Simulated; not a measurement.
## CaS (Oldhamite): the effect of functional

CaS (Oldhamite):

```xyz
2
Lattice="0.0000 2.8618 2.8618 2.8618 0.0000 2.8618 2.8618 2.8618 0.0000" Properties=species:S:1:pos:R:3 pbc="T T T"
Ca    0.0000    0.0000    0.0000
S     2.8618    2.8618    2.8618
```

The cell isn't the ideal one: volume scaled by 1.02.

Alike in all runs:

* Program: an electronic-structure code
* Task: single point
* Potentials or basis: all-electron LAPW, scalar-relativistic
* Basis error allowed: 0.001 eV/atom
* k mesh: 8 × 8 × 8
* Occupations: fermi-dirac, width 0.05 eV
* Spin: no spin polarisation

| functional | cutoff | gap on the mesh (eV) | pressure (GPa) |
| --- | --- | --- | --- |
| LDA | 164 eV (chosen from the basis error) | 2.18 | -4.8 |
| PBEsol | 164 eV (chosen from the basis error) | ? | ? |
| r2SCAN | 165 eV (chosen from the basis error) | 2.84 | -0.9 |

Question: What does the run with functional PBEsol give?

Answer: gap on the mesh 2.27 eV; pressure -2.7 GPa.

A k mesh can miss the band edges.

Wall times with 2 atoms in the input: LDA single point, 3.4 s; PBEsol single point, 4.1 s; r2SCAN single point, 5.8 s. They ran on one thread of AMD EPYC 7R43 (Zen 3). This isn't a like-for-like benchmark. The hosts were shared, so the times are rough. The program was a development build.
